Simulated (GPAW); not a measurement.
# SnS2 (Berndtite-2T) (P-3m1) in GPAW: equation of state

Aim: energy against volume of SnS2 (Berndtite-2T) in PBE, for its equilibrium volume and stiffness.

Everything below comes from runs of GPAW 26.7.0. Logs are shortened: lines on timing, memory, paths and dates and some standing lists are left out, and cuts for length are marked. The log counts tension as positive stress, the text compression.

### 1 The crystal as given

The structure is trigonal, space group P-3m1 (No. 164). The conventional cell has a = 3.639 Å, b = 3.639 Å, c = 5.868 Å, α = 90.00°, β = 90.00°, γ = 120.00°. Sn (site symmetry -3m) has 6 S at 2.56 Å as nearest neighbours. S (site symmetry 3m) has 3 Sn at 2.56 Å as nearest neighbours.

### 2 Equation of state, PBE

File run.py:

```python
from ase.eos import EquationOfState
from ase.io import Trajectory, read
from ase.units import GPa
from gpaw import GPAW, PW

atoms = read('SnS2.xyz')

traj = Trajectory('eos.traj', 'w')
volumes, energies = [], []
for x in [0.94, 0.96, 0.98, 1.0, 1.02, 1.04, 1.06]:
    a = atoms.copy()
    a.set_cell(atoms.cell * x**(1 / 3), scale_atoms=True)
    calc = GPAW(mode=PW(600),
                xc='PBE',
                kpts={'size': (8, 8, 5), 'gamma': True},
                occupations={'name': 'fermi-dirac', 'width': 0.05},
                nbands=24,
                convergence={'density': 1e-05, 'energy': 1e-05},
                maxiter=150,
                txt=f'eos-{x:.2f}.txt')
    a.calc = calc
    energies.append(a.get_potential_energy(force_consistent=True))
    volumes.append(a.get_volume())
    p = -a.get_stress()[:3].mean() / GPa
    calc.write(f'eos-{x:.2f}.gpw')
    traj.write(a)
    print(f'{x:.2f} {volumes[-1]:10.4f} A^3 {energies[-1]:14.6f} eV {p:9.3f} GPa', flush=True)

v0, e0, B = EquationOfState(volumes, energies, eos='birchmurnaghan').fit()
print(f'V0 = {v0:.4f} A^3, E0 = {e0:.6f} eV, B0 = {B / GPa:.2f} GPa')
```

File SnS2.xyz:

```xyz
3
Lattice="3.6390000000 0.0000000000 0.0000000000 -1.8195000000 3.1514664444 0.0000000000 0.0000000000 0.0000000000 5.8680000000" Properties=species:S:1:pos:R:3 pbc="T T T"
Sn     0.0000000000      0.0000000000      0.0000000000
S      1.8195000002      1.0504888147      4.4010000000
S     -0.0000000002      2.1009776297      1.4670000000
```

Potentials or basis: GPAW PAW data sets (gpaw-data 1.2.1), pw.

The run is started by

```sh
OMP_NUM_THREADS=1 python run.py
```

The log of the run:

```text
__  _  _
 | _ |_)|_||  |
 |__||  | ||/\| - 26.7.0

Input parameters:
  mode=PW(ecut=600.0),
  convergence={'density': 1e-05, 'energy': 1e-05},
  kpts=MonkhorstPack(size=(8, 8, 5), gamma=True),
  maxiter=150,
  nbands=24,
  occupations=Occupations(name='fermi-dirac', width=0.05),
  xc=XC(name='PBE')

Diagonalizing LCAO Hamiltonian
Converting LCAO to pw mode

            S

         S

       Sn

Atoms  # Å, Bohr magnetons
|   | symbol |         x |        y |        z |    initial magnetic moments |
|---|--------|-----------|----------|----------|-----------------------------|
| 0 |     Sn |  0.000000 | 0.000000 | 0.000000 | ( 0.0000,  0.0000,  0.0000) |
| 1 |      S |  1.782357 | 1.029044 | 4.311158 | ( 0.0000,  0.0000,  0.0000) |
| 2 |      S | -0.000000 | 2.058089 | 1.437053 | ( 0.0000,  0.0000,  0.0000) |

Unit cell  # Å
| periodic |         x |        y |        z |  lengths |     angles |
|----------|-----------|----------|----------|----------|------------|
|      yes |  3.564714 | 0.000000 | 0.000000 | 3.564714 |  90.000000 |
|      yes | -1.782357 | 3.087133 | 0.000000 | 3.564714 |  90.000000 |
|      yes |  0.000000 | 0.000000 | 5.748211 | 5.748211 | 120.000000 |

Number of symmetries: 12
Symmetry operations  # r_c * U_cc + t_c -> r_c
|    | kind |            matrix            |
|----|------|------------------------------|
|  0 |  σ   |  1, 1, 0,  0,-1, 0,  0, 0, 1 |
|  1 |  S6  |  1, 1, 0, -1, 0, 0,  0, 0,-1 |
|  2 |  E   |  1, 0, 0,  0, 1, 0,  0, 0, 1 |
|  3 |  C2  |  1, 0, 0, -1,-1, 0,  0, 0,-1 |
|  4 |  C2  |  0, 1, 0,  1, 0, 0,  0, 0,-1 |
|  5 |  C3  |  0, 1, 0, -1,-1, 0,  0, 0, 1 |
|  6 |  S6  |  0,-1, 0,  1, 1, 0,  0, 0,-1 |
|  7 |  σ   |  0,-1, 0, -1, 0, 0,  0, 0, 1 |
|  8 |  σ   | -1, 0, 0,  1, 1, 0,  0, 0, 1 |
|  9 |  i   | -1, 0, 0,  0,-1, 0,  0, 0,-1 |
| 10 |  C3  | -1,-1, 0,  1, 0, 0,  0, 0, 1 |
| 11 |  C2  | -1,-1, 0,  0, 1, 0,  0, 0,-1 |

BZ-sampling:
  Number of BZ points: 320
  Number of IBZ points: 40

  Monkhorst-Pack size: [8, 8, 5]
  Monkhorst-Pack shift: [0.0625, 0.0625, 0.0]

K-points  # in reciprocal-cell coordinates
|     |                                coordinates |     weight |
|-----|--------------------------------------------|------------|
|   0 | (  0.00000000,   0.00000000,   0.00000000) | 0.00312500 |
|   1 | (  0.00000000,   0.00000000,   0.20000000) | 0.00625000 |
|   2 | (  0.00000000,   0.00000000,   0.40000000) | 0.00625000 |
|   3 | (  0.12500000,   0.00000000,  -0.40000000) | 0.01875000 |
|   4 | (  0.12500000,   0.00000000,  -0.20000000) | 0.01875000 |
|   5 | (  0.12500000,   0.00000000,   0.00000000) | 0.01875000 |
|   6 | (  0.12500000,   0.00000000,   0.20000000) | 0.01875000 |
|   7 | (  0.12500000,   0.00000000,   0.40000000) | 0.01875000 |
|   8 | (  0.25000000,  -0.12500000,   0.00000000) | 0.01875000 |
|   9 | (  0.25000000,  -0.12500000,   0.20000000) | 0.03750000 |
| ... |                                            |            |
|  39 | (  0.50000000,   0.50000000,   0.40000000) | 0.01875000 |

Plane wave coefficients: 2128
Cutoff: 600.0 eV

Spin-components: 1 (collinear spins)
Bands:           24
Projectors:      16
Spin-degeneracy: 2
Datatype:        complex128

Density:
  Valence electrons: 26.0
  Components: 1
  Grid points: [21 21 35]
  Charge: 0.0  # |e|

Potential:
  Grid points: [21 21 35]

species:
  Sn:
    name:    Tin
    Z:       50.0
    valence: 14
    core:    36
    charge:  0.0  # [|e|]
    compensation charges:
      type: gauss
      rc: 0.38  # [Å]
      lmax: 2
    cutoffs:
      filter: 2.23  # [Å]
      core: 2.35  # [Å]
    projectors
    | kind |    occ | energy [eV] | rcut [Å] |
    |------|--------|-------------|----------|
    |   5s |  2.000 |     -10.538 |    1.201 |
    |   5p |  2.000 |      -3.696 |    1.270 |
    |   4d | 10.000 |     -25.845 |    1.185 |
    |    s |        |      16.674 |    1.201 |
    |    p |        |      23.515 |    1.270 |
    |    d |        |       1.367 |    1.185 |

    Using partial waves for Sn as LCAO basis

  S:
    name:    Sulfur
    Z:       16.0
    valence: 6
    core:    10
    charge:  0.0  # [|e|]
    compensation charges:
      type: gauss
      rc: 0.24  # [Å]
      lmax: 2
    cutoffs:
      filter: 1.77  # [Å]
      core: 1.66  # [Å]
    projectors
    | kind |    occ | energy [eV] | rcut [Å] |
    |------|--------|-------------|----------|
    |   3s |  2.000 |     -17.254 |    0.974 |
    |   3p |  4.000 |      -7.008 |    0.979 |
    |    s |        |       9.957 |    0.974 |
    |    p |        |      20.203 |    0.979 |
    |    d |        |       0.000 |    0.900 |

    Using partial waves for S as LCAO basis

Reference energy: -189725.933102  # eV

eigensolver:
  PPCG
  Converge bands: occupied
  niter=2

density mixing:
  MSR1-Mixer
  Pratt-step length: 0.05
  Maximum mixing coefficient: 0.75
  Old densities: 10
  SVD Regularization: 0.005
  Good broyden scale: 1.0
  Trust region scale: 1.0
  Backstep threshold: 4.0
  History deletion threshold: 6.0
  Fourier metric: weight=20.0, sigma=0.015

occupation numbers:
  Fermi-Dirac:
    width: 0.0500  # eV

poisson solver:
  ecut: 4800.0  # eV

xc functional:
[... 9 lines left out ...]
|iter     | |      energy | eigst |  dens |
|---------|-|-------------|-------|-------|
|iter:   1| |  -13.615498 | +0.18 |       |
|iter:   2| |  -13.530884 | -1.74 | -1.14 |
|iter:   3| |  -13.210045 | -1.56 | -1.18 |
|iter:   4| |  -13.167541 | -2.35 | -1.63 |
|iter:   5| |  -13.165728 | -3.82 | -2.00 |
|iter:   6| |  -13.165772 | -3.97 | -2.30 |
|iter:   7| |  -13.165782c| -5.66 | -3.37 |
|iter:   8| |  -13.165784c| -6.76 | -3.89 |
|iter:   9| |  -13.165784c| -7.86c| -4.53 |
|iter:  10| |  -13.165784c| -8.44c| -5.34c|

Converged in 10 steps
Energy contributions relative to reference atoms: (reference = -189725.933102)

Energy contributions:
  Kinetic:          33.549978
  Coulomb:         -29.230561
  Zero:              0.077170
  External:          0.000000
  Xc:              -17.562372
  Entropy:          -0.000000
  Spinorbit:         0.000000
  ----------------------------
  Free energy:     -13.165784
  Extrapolated:    -13.165784

dipole moment: (-5.918186, -10.250598, -19.086514)  # |e|*Ang

Fermi level: 6.330
Eigenvalues  # (at kpt = [0.000, 0.000, 0.000])
| band index |      eig [eV] | occ [0-2] |
|------------|---------------|-----------|
|          0 |       -15.504 |     2.000 |
|        ... |               |           |
|          5 |        -8.858 |     2.000 |
|          6 |        -6.523 |     2.000 |
|          7 |        -0.331 |     2.000 |
|          8 |         4.798 |     2.000 |
|          9 |         4.798 |     2.000 |
|         10 |         5.119 |     2.000 |
[... 8 lines left out ...]
|         19 |        15.028 |     0.000 |
|         20 |        16.728 |     0.000 |
|        ... |               |           |
|         23 |        17.401 |     0.000 |

Gap: 1.613 eV
Transition (v -> c):
  (s=0, k=0, n=12, [0.00, 0.00, 0.00]) -> (s=0, k=39, n=13, [0.50, 0.50, 0.40])
Direct/indirect transitions are different
Direct gap: 2.110 eV
Transition at: (s=0, k=38, n=12, [0.50, 0.50, 0.20])

Stress tensor  # eV/Ang^3
|         x |         y |         z |
|-----------|-----------|-----------|
| -0.067194 |  0.000000 |  0.000000 |
|  0.000000 | -0.067194 |  0.000000 |
|  0.000000 |  0.000000 | -0.061217 |

# Writing to eos-0.94.gpw (mode='')
```

It took 3.6 min on 1 thread of AMD EPYC 7R13 (Zen 3), shared host; peak memory 0.35 GiB.

What came out:

```
Equilibrium volume                        : 23.58 Å³/atom
Bulk modulus at fixed shape and positions : 72 GPa
Pressure derivative of the bulk modulus   : 4.7
```

Energy against volume, from the lowest point:
```
volume (Å³/atom)  energy (meV/atom)
          21.086              73.09
          21.535              47.05
          21.983              27.39
          22.432              13.40
          22.880               4.52
          23.329               0.21
          23.778               0.00
```

Caveat: the cell was scaled at fixed shape and fractional positions, which overstates the stiffness of a crystal with free parameters, most of all of layers and chains; this functional lacks dispersion, which binds the layers, so the pressure and a relaxed spacing across them are unreliable.
